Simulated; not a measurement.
**LaTaO4 (Cmc2_1): from the first guess to the electronic structure**

Task: find the zero-pressure cell of LaTaO4 (Cmc2_1) and describe its electrons.

Program: an electronic-structure code. Level of theory: DFT PBE, scalar-relativistic, plane waves, PAW. These are calculated values, not measurements.

2 further runs of the same task are left out: 2 that didn't finish.

## 1. The starting structure

The structure is orthorhombic, space group Cmc2_1 (No. 36). The conventional cell has a = 3.959 Å, b = 14.690 Å, c = 5.683 Å, α = 90.00°, β = 90.00°, γ = 90.00°. Around La (site symmetry m) lie 9 O at 2.39 to 2.90 Å. Ta (site symmetry m) has 6 O at 1.89 to 2.10 Å as nearest neighbours. O (site symmetry m) is surrounded by 1 Ta at 2.02 Å and 3 La at 2.39 to 2.50 Å. Around O (site symmetry m) lie 1 Ta at 1.89 Å and 2 La at 2.51 Å. Around O (site symmetry m) lie 2 Ta at 1.99 Å and 1 La at 2.73 Å. O (site symmetry m) has 2 Ta at 1.94 to 2.10 Å as nearest neighbours.

As a file:

```cif
data_structure
_symmetry_space_group_name_H-M 'Cmc2_1'
_symmetry_Int_Tables_number 36
_cell_length_a 3.9588
_cell_length_b 14.6897
_cell_length_c 5.6831
_cell_angle_alpha 90.000
_cell_angle_beta 90.000
_cell_angle_gamma 90.000
_cell_volume 330.50
loop_
_atom_site_label
_atom_site_type_symbol
_atom_site_symmetry_multiplicity
_atom_site_Wyckoff_symbol
_atom_site_fract_x
_atom_site_fract_y
_atom_site_fract_z
_atom_site_occupancy
La1 La 4 a 0.50000 0.66760 0.82120 1
Ta1 Ta 4 a 0.50000 0.91410 0.78080 1
O1 O 4 a 0.50000 0.80080 0.57840 1
O2 O 4 a 0.50000 0.83800 0.04860 1
O3 O 4 a 0.00000 0.91530 0.75040 1
O4 O 4 a 0.50000 0.96890 0.43860 1
```

## 2. Relaxing cell and atoms

Contents of input.yaml:

```yaml
crystal:
  lattice:
    - [1.9794043671, -7.3448709428, 0.0]
    - [1.9794043671, 7.3448709428, 0.0]
    - [0.0, 0.0, 5.6831184107]
  atoms:
    - { symbol: La, position: [0.8324, 0.1676, 0.8212] }
    - { symbol: La, position: [0.1676, 0.8324, 0.3212] }
    - { symbol: Ta, position: [0.5859, 0.4141, 0.7808] }
    - { symbol: Ta, position: [0.4141, 0.5859, 0.2808] }
    - { symbol: O, position: [0.6992, 0.3008, 0.5784] }
    - { symbol: O, position: [0.3008, 0.6992, 0.0784] }
    - { symbol: O, position: [0.662, 0.338, 0.0486] }
    - { symbol: O, position: [0.338, 0.662, 0.5486] }
    - { symbol: O, position: [0.0847, 0.9153, 0.7504] }
    - { symbol: O, position: [0.9153, 0.0847, 0.2504] }
    - { symbol: O, position: [0.5311, 0.4689, 0.4386] }
    - { symbol: O, position: [0.4689, 0.5311, 0.9386] }
basis:
  ecutwfc: 420
  ecutrho_ratio: 4
kpoints:
  mp_grid: { grid: [6, 6, 4] }
hamiltonian:
  xc: pbe
scf:
  occupations: { method: gaussian, width: 0.05 }
output:
  forces: true
  stress: true
  eigenvalues: true
relax:
  f_tol: 0.01
  max_steps: 60
  cell: { stress_tol: 0.04 }
```

On the command line:

```
$ dft run input.yaml --threads 4 --pin off --max-ram 8192MiB --backend cpu --events-out ev --progress --plain --runs-dir out
```

Log:

```text
Warning: RAYON_NUM_THREADS=4 ignored (pool sized by the plan → 4); use --threads N
Engine: dft, aarch64-unknown-linux-gnu
Pseudopotentials: kind: paw
Pseudopotential: La, paw, valence charge 11, recommended cutoff 420 eV (normal), La.paw
Pseudopotential: Ta, paw, valence charge 13, recommended cutoff 420 eV (normal), Ta.paw
Pseudopotential: O, paw, valence charge 6, recommended cutoff 420 eV (normal), O.paw
Functional definition: PBE
  parameter kappa = 0.804
  parameter beta = 0.06672455060314922
  exchange = pbe_x(kappa = kappa, mu = beta*pi^2/3)
  correlation = pbe_c(beta = beta)
Crystal: 12 atoms, lattice volume = 165.248 Å³
Basis set: ecut = 420 eV, 3241 PW (Γ), exchange–correlation on 108×108×80 points (8 copies of the dense FFT grid, shifted against one another)
Bands: 60, of which v1, the nominal top of the filled ones, is band 48 counted from 1 (47 counted from 0)
Symmetry: 4 space group operations
Space group: Cmc21 (ITA 36), of the structure as read, at distance tolerance 5.5e-5 Å
k-points: 39 of 144 (time reversal used)
Non-local potential: La, projectors of the file, l = 0: 3, l = 1: 2, l = 2: 2, l = 3: 3
Non-local potential: Ta, projectors of the file, l = 0: 3, l = 1: 2, l = 2: 2, l = 3: 1
Non-local potential: O, projectors of the file, l = 0: 2, l = 1: 2, l = 2: 1
PAW form: soft (Blöchl's): semilocal exchange-correlation on the pseudo side does not see the compensation charge
PAW one-centre angular grid: La, 590 points (default); XC on 64 Gauss nodes
PAW one-centre angular grid: Ta, 590 points (default); XC on 64 Gauss nodes
PAW one-centre angular grid: O, 110 points (default); XC on 64 Gauss nodes
Initial density: superposition of atomic densities (neutral atoms: chi_scale 0, normalization atom), corrected by the library's trained network
Initial wavefunctions: pseudopotential atomic-orbital guess
Functional: x = pbe(κ = 0.804, μ = 0.2195149727645171), c = pbe(β = 0.06672455060314922)
SCF iter   1: F=—  HF=-36923.070940 eV  |F-HF|=—  |Δ(HF+E_count)|=         —  Δρ=2.47e-3  dr2=6.59e-3  ethr=1.77e-3  ⟨swp⟩=5.1  Hψ=8774  notcnv=0
preconditioner: auto → Resta (q_TF=auto, 2.492 Å⁻¹)  ε∞=5.7  [insulator: Δε(μ)=3.337 eV  Ē_g=11.582 eV  σ=0.050 eV  W_gap=1.00  n_scr=44 (ndim 8)  ℏωp=25.2 eV  f_vac=0.038  D(μ)=0.00/eV (n_scr^D=0)  ε∞_Penn≈5.7]
SCF iter   2: F=—  HF=-36923.073674 eV  |F-HF|=—  |Δ(HF+E_count)|=   2.73e-3  Δρ=1.30e-3  dr2=1.54e-3  ethr=6.86e-6  ⟨swp⟩=2.8  Hψ=4951  notcnv=0  defer=61
SCF iter   3: F=—  HF=-36923.074929 eV  |F-HF|=—  |Δ(HF+E_count)|=   1.26e-3  Δρ=6.21e-4  dr2=5.00e-4  ethr=1.60e-6  ⟨swp⟩=2.0  Hψ=3447  notcnv=0  defer=61
SCF iter   4: F=—  HF=-36923.075219 eV  |F-HF|=—  |Δ(HF+E_count)|=   2.90e-4  Δρ=1.14e-4  dr2=1.72e-5  ethr=5.21e-7  ⟨swp⟩=2.0  Hψ=3313  notcnv=0  defer=61
SCF iter   5: F=—  HF=-36923.075153 eV  |F-HF|=—  |Δ(HF+E_count)|=   6.53e-5  Δρ=8.36e-5  dr2=9.67e-6  ethr=1.79e-8  ⟨swp⟩=2.0  Hψ=3709  notcnv=0  defer=61
SCF iter   6: F=—  HF=-36923.075152 eV  |F-HF|=—  |Δ(HF+E_count)|=   9.99e-7  Δρ=1.95e-5  dr2=5.23e-7  ethr=1.01e-8  ⟨swp⟩=2.0  Hψ=3508  notcnv=0  defer=61
SCF iter   7: F=-36923.075153 eV  HF=-36923.075153 eV  |F-HF|=7.57e-8  |Δ(HF+E_count)|=   2.73e-7  Δρ=6.67e-6  dr2=7.16e-8  ethr=1.04e-10  ⟨swp⟩=12.4  Hψ=12817  notcnv=0
SCF 1 converged in 7 iterations: F = -36923.075153 eV  dr2 = 7.16e-8
relax step   1: F+E_penalty+E_count = -36923.07515268 eV  Δ(F+E_penalty+E_count) = +0.000e0 eV  max|allowed force component| = 4.930e-1 eV/Å  Δτ_max = 0.0000 Å  P = +2.225 GPa  Ω = 165.248 Å³  (7 SCF iters, dr2 threshold 1.00e-7 eV, accepted)
[... from here on, the SCF cycles and remarks between the steps are left out ...]
relax step   2: F+E_penalty+E_count = -36923.09863160 eV  Δ(F+E_penalty+E_count) = -2.348e-2 eV  max|allowed force component| = 7.384e-1 eV/Å  Δτ_max = 0.0868 Å  P = +0.218 GPa  Ω = 166.793 Å³  energy of the carried Pulay correction = -5.531e-3 eV  (8 SCF iters, dr2 threshold 1.20e-6 eV, accepted)
relax step   3: F+E_penalty+E_count = -36923.12516519 eV  Δ(F+E_penalty+E_count) = -2.653e-2 eV  max|allowed force component| = 3.177e-1 eV/Å  Δτ_max = 0.0232 Å  P = -0.341 GPa  Ω = 167.278 Å³  energy of the carried Pulay correction = -7.258e-3 eV  (7 SCF iters, dr2 threshold 1.20e-6 eV, accepted)
relax step   4: F+E_penalty+E_count = -36923.13529072 eV  Δ(F+E_penalty+E_count) = -1.013e-2 eV  max|allowed force component| = 1.111e-1 eV/Å  Δτ_max = 0.0306 Å  P = -0.217 GPa  Ω = 167.631 Å³  energy of the carried Pulay correction = -8.512e-3 eV  (7 SCF iters, dr2 threshold 1.20e-6 eV, accepted)
relax step   5: F+E_penalty+E_count = -36923.13954660 eV  Δ(F+E_penalty+E_count) = -4.256e-3 eV  max|allowed force component| = 4.097e-2 eV/Å  Δτ_max = 0.0298 Å  P = -0.068 GPa  Ω = 168.190 Å³  energy of the carried Pulay correction = -1.049e-2 eV  (7 SCF iters, dr2 threshold 7.72e-7 eV, accepted)
relax step   6: F+E_penalty+E_count = -36923.14036665 eV  Δ(F+E_penalty+E_count) = -8.200e-4 eV  max|allowed force component| = 2.157e-2 eV/Å  Δτ_max = 0.0085 Å  P = +0.062 GPa  Ω = 168.213 Å³  energy of the carried Pulay correction = -1.057e-2 eV  (7 SCF iters, dr2 threshold 1.05e-7 eV, accepted)
relax step   7: F+E_penalty+E_count = -36923.14030172 eV  Δ(F+E_penalty+E_count) = +6.493e-5 eV  max|allowed force component| = 2.253e-2 eV/Å  Δτ_max = 0.0023 Å  P = -0.017 GPa  Ω = 168.272 Å³  energy of the carried Pulay correction = -1.078e-2 eV  (6 SCF iters, dr2 threshold 2.91e-8 eV, accepted)
relax step   8: F+E_penalty+E_count = -36923.14052704 eV  Δ(F+E_penalty+E_count) = -2.253e-4 eV  max|allowed force component| = 1.688e-2 eV/Å  Δτ_max = 0.0031 Å  P = +0.013 GPa  Ω = 168.235 Å³  energy of the carried Pulay correction = -1.065e-2 eV  (5 SCF iters, dr2 threshold 3.17e-8 eV, accepted)
relax step   9: F+E_penalty+E_count = -36923.14041411 eV  Δ(F+E_penalty+E_count) = +1.129e-4 eV  max|allowed force component| = 8.907e-3 eV/Å  Δτ_max = 0.0020 Å  P = -0.027 GPa  Ω = 168.279 Å³  energy of the carried Pulay correction = -1.080e-2 eV  (6 SCF iters, dr2 threshold 1.78e-8 eV, accepted)
relax step  10: F+E_penalty+E_count = -36923.15365977 eV  Δ(F+E_penalty+E_count) = -1.325e-2 eV  max|allowed force component| = 8.909e-3 eV/Å  Δτ_max = 0.0000 Å  P = +0.109 GPa  Ω = 168.279 Å³  stress off target by 2.28e-1 GPa  SCF on the basis re-selected at this cell (its energy is not comparable with the rows above)  (7 SCF iters)
relax step  11: F+E_penalty+E_count = -36923.15276631 eV  Δ(F+E_penalty+E_count) = +8.935e-4 eV  max|allowed force component| = 1.517e-2 eV/Å  Δτ_max = 0.0051 Å  P = -0.033 GPa  Ω = 168.594 Å³  energy of the carried Pulay correction = -1.131e-3 eV  (6 SCF iters, dr2 threshold 1.30e-7 eV, accepted)
relax step  12: F+E_penalty+E_count = -36923.15291569 eV  Δ(F+E_penalty+E_count) = -1.494e-4 eV  max|allowed force component| = 1.225e-2 eV/Å  Δτ_max = 0.0028 Å  P = +0.010 GPa  Ω = 168.559 Å³  energy of the carried Pulay correction = -1.006e-3 eV  (6 SCF iters, dr2 threshold 1.44e-8 eV, accepted)
relax step  13: F+E_penalty+E_count = -36923.15271743 eV  Δ(F+E_penalty+E_count) = +1.983e-4 eV  max|allowed force component| = 4.542e-2 eV/Å  Δτ_max = 0.0024 Å  P = -0.035 GPa  Ω = 168.581 Å³  energy of the carried Pulay correction = -1.085e-3 eV  (7 SCF iters, dr2 threshold 9.38e-9 eV, rejected (line search))
relax step  14: F+E_penalty+E_count = -36923.15292789 eV  Δ(F+E_penalty+E_count) = -1.220e-5 eV  max|allowed force component| = 5.270e-3 eV/Å  Δτ_max = 0.0012 Å  P = -0.000 GPa  Ω = 168.561 Å³  energy of the carried Pulay correction = -1.013e-3 eV  (9 SCF iters, accepted)
relax step  15: F+E_penalty+E_count = -36923.15400179 eV  Δ(F+E_penalty+E_count) = -1.074e-3 eV  max|allowed force component| = 5.242e-3 eV/Å  Δτ_max = 0.0000 Å  P = +0.005 GPa  Ω = 168.561 Å³  stress off target by 1.79e-2 GPa  SCF on the basis re-selected at this cell (its energy is not comparable with the rows above)  (5 SCF iters)
basis re-selected at this cell: Δ(F+E_penalty+E_count) = -1.074e-3 eV, ΔP = +0.005 GPa vs the last step (what re-selecting the basis moved, of the pressure what is left beyond the Pulay correction that the steps carried, after the strain that the cell walked since its last selection, with what the two solves' SCF thresholds leave and, on support functions, any second-order correction that the steps lacked; it is no measure of the basis error at this ecutwfc). This SCF's stress stands 1.79e-2 GPa from its target on what of the cell is left free (relax.cell.stress_tol is 4.00e-2 GPa) and its largest allowed force component is 5.24e-3 eV/Å (relax.f_tol is 1.00e-2 eV/Å): within both
SCF converged after 5 iterations
Free energy (F): -36923.154002 eV
Harris-Foulkes:  -36923.154002 eV  (|F-HF|=4.37e-11)
Internal energy: -36923.154002 eV  (E = F + TS)
E sigma→0 (E₀):  -36923.154002 eV
Fermi energy:    10.837594 eV
--- Per-component energies (eV) ---
  E_band       = -443.972932
  E_kinetic    = 2511.273983
  E_local      = -5343.586699  (includes V_loc(G=0)·N_el)
  E_nonlocal   = 604.523650
  E_hartree    = 1940.851069
  E_xc         = -1306.399502
  E_vxc        = -1456.757004  (∫ρ·V_xc dr)
  E_paw        = -28892.422976  (= ΣΔE_a)
  E_vpaw       = -641.149040  (= ΣTr[D̂ρ^β])
  E_aug_tail   = 0.019895  (compensation charges beyond the density's cutoff)
  E_ewald      = -6437.413422
  E_smearing   = -0.000000  (= −TS)
  E_closure    = 0.000000  (closes the sum)
  Σ components = -36923.154002   (vs F -36923.154002, Δ=0.00e0)
--- Forces (eV/Å), atoms counted from 1 ---
  atom   1  La    -0.00000000    -0.00132803    -0.00113590
  atom   2  La     0.00000000     0.00132803    -0.00113590
  atom   3  Ta    -0.00000000     0.00524208     0.00100346
  atom   4  Ta    -0.00000000    -0.00524208     0.00100346
  atom   5  O      0.00000000    -0.00141100     0.00079182
  atom   6  O     -0.00000000     0.00141100     0.00079182
  atom   7  O      0.00000000    -0.00037810     0.00006856
  atom   8  O     -0.00000000     0.00037810     0.00006856
  atom   9  O     -0.00000000    -0.00079824    -0.00031003
  atom  10  O      0.00000000     0.00079824    -0.00031003
  atom  11  O      0.00000000     0.00089646    -0.00041850
  atom  12  O     -0.00000000    -0.00089646    -0.00041850
  max |Σ_I F_I| component: 1.18e-6 eV/Å
--- Stress (GPa, compression-positive) ---
        0.001278      -0.000000       0.000000
       -0.000000       0.017923      -0.000000
        0.000000      -0.000000      -0.004782
  P = ⅓ Tr σ = 0.0048 GPa (0.048 kbar)
--- Band table (eV; the first three rows and the last of 39) ---
  k-point 0: bands = ["-58.0293", "-58.0281", "-24.6405", "-24.6402", "-24.5882", "-24.5809", "-24.5771", "-24.5763", "-20.8915", "-20.8078", "-8.1862", "-8.1356", "-7.8011", "-7.5954", "-7.2338", "-7.0797", "-6.9242", "-6.8982", "-4.5302", "-4.3418", "-4.2844", "-4.2449", "-3.9983", "-3.1917", "4.8159", "5.0060", "5.0604", "5.7047", "6.0498", "6.2268", "6.3175", "6.4612", "6.8393", "6.9385", "6.9432", "7.1513", "7.2054", "7.5934", "7.6869", "7.8226", "8.0980", "8.1215", "8.1617", "8.3673", "8.4321", "8.4970", "8.6814", "8.9444", "12.5755", "12.6876", "13.3903", "13.5477", "13.6360", "13.8390", "13.8577", "13.9616", "14.0267", "14.0376", "14.0550", "14.0677"]
[... 3 lines left out ...]
--- Relaxed structure (13 steps of the walk, 12 accepted, 2 SCFs on fresh bases) ---
  F+E_penalty+E_count = -36923.15400179 eV   max|allowed force component| = 5.242e-3 eV/Å   (the final SCF, on the basis selected at the relaxed cell)
  cell:  # Å, volume = 168.5608 Å³
    - [1.9846912203435538, -7.490923788622261, -1.8445305695314365e-20]
    - [1.9846912203435538, 7.490923788622261, -1.8445305695320522e-20]
    - [-5.295878807301462e-20, -2.3826842937539637e-33, 5.668893212097001]
  atoms:
    - { symbol: La, position: [0.8245263225647543, 0.17547367743524572, 0.8297735887937079] }
    - { symbol: La, position: [0.17547367743524572, 0.8245263225647543, 0.3297735887937079] }
    - { symbol: Ta, position: [0.5845755207553511, 0.4154244792446489, 0.781113575241059] }
    - { symbol: Ta, position: [0.4154244792446489, 0.5845755207553511, 0.28111357524105884] }
    - { symbol: O, position: [0.6983404505699725, 0.3016595494300275, 0.5716547241410497] }
    - { symbol: O, position: [0.3016595494300275, 0.6983404505699725, 0.07165472414104959] }
    - { symbol: O, position: [0.6634610100405347, 0.3365389899594653, 0.04793733740578847] }
    - { symbol: O, position: [0.3365389899594653, 0.6634610100405347, 0.5479373374057884] }
    - { symbol: O, position: [0.08849804350364987, 0.9115019564963501, 0.7455413391165601] }
    - { symbol: O, position: [0.9115019564963501, 0.08849804350364987, 0.24554133911656015] }
    - { symbol: O, position: [0.52833605297007, 0.47166394702993, 0.4419794353018349] }
    - { symbol: O, position: [0.47166394702993, 0.52833605297007, 0.9419794353018348] }
```

Run time: 2.6 min. Hardware: 4 threads of Arm Neoverse V2, shared host; peak memory 0.78 GiB.

Step by step:

| step | energy from step 1 (meV/atom) | largest force component (eV/Å) | pressure (GPa) | volume (Å³/atom) |
| --- | --- | --- | --- | --- |
| 1 | 0.0 | 0.493 | 2.22 | 13.771 |
| 2 | -2.0 | 0.738 | 0.22 | 13.899 |
| 3 | -4.2 | 0.318 | -0.34 | 13.940 |
| 4 | -5.0 | 0.111 | -0.22 | 13.969 |
| 5 | -5.4 | 0.041 | -0.07 | 14.016 |
| 6 | -5.4 | 0.022 | 0.06 | 14.018 |
| 7 | -5.4 | 0.023 | -0.02 | 14.023 |
| 8 | -5.4 | 0.017 | 0.01 | 14.020 |
| 9 | -5.4 | 0.009 | -0.03 | 14.023 |
| 10 | -6.5 | 0.009 | 0.11 | 14.023 |
| 11 | -6.5 | 0.015 | -0.03 | 14.050 |
| 12 | -6.5 | 0.012 | 0.01 | 14.047 |
| 13 | -6.5 | 0.045 | -0.04 | 14.048 |
| 14 | -6.5 | 0.005 | 0.00 | 14.047 |
| 15 | -6.6 | 0.005 | 0.00 | 14.047 |

Step 1 is the start. Step 13 was tried and not accepted. Step 10 repeats a cell on a basis chosen anew, so the energy can jump there without a move. Step 15 repeats the geometry before it on a plane-wave basis chosen anew for the final cell, which shifts the energy by -0.1 meV/atom. The run keeps the 4 symmetry operations that it found, so it can't reach a distortion that breaks them.

In short: volume 14.047 Å³/atom, pressure 0.00 GPa, mesh gap 3.48 eV.

## 3. The cell, before and after

How the cell compares, before and after:

| cell as typed | before | after | change |
| --- | --- | --- | --- |
| a (Å) | 7.607 | 7.749 | +1.9 % |
| b (Å) | 7.607 | 7.749 | +1.9 % |
| c (Å) | 5.683 | 5.669 | -0.3 % |
| γ (°) | 149.83 | 150.32 | +0.49° |
| volume (Å³/atom) | 13.771 | 14.047 | +2.0 % |
| shortest distance (Å) | 1.888 | 1.920 | +1.7 % |
| space group | Cmc2_1 | Cmc2_1 | same |

(Continued in part 2 of 2.)
